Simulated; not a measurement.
Cell and atoms are relaxed with the symmetry kept. Start:

```
Mo N
1.0
     1.44078    0.83184    5.00210
    -1.44078    0.83184    5.00210
     0.00000   -1.66367    5.00210
Mo N
2 1
Direct
  0.24289 0.24289 0.24289
  0.75711 0.75711 0.75711
  0.00000 0.00000 0.00000
```

Method: DFT r2SCAN, scalar-relativistic, plane waves, PAW.

Plane waves to 500 eV, a k mesh through Γ of 18×18×18 on the computed 3-atom cell and Gaussian smearing (0.10 eV); no spin polarisation.

Task: What does it relax to?

Result: The volume decreases by 0.04 Å³/atom to 11.95 Å³/atom, and the energy falls by 0.1 meV/atom. Final structure:
```
Mo N
1.0
     1.44029    0.83155    4.99083
    -1.44029    0.83155    4.99083
     0.00000   -1.66310    4.99083
Mo N
2 1
Cartesian
  0.0000 0.0000 3.6358
  0.0000 0.0000 11.3367
  0.0000 0.0000 0.0000
```

Spin polarisation was left out, and a magnetic state may lie lower.

Timing: a run of the r2SCAN cell relaxation behind this (3 atoms in its input) took 4.1 min (wall time) on one thread of Intel Xeon Platinum 8259CL (Skylake/Cascade Lake), with a peak memory of 0.9 GiB. The host was shared, so the time is rough. The program was a development build.
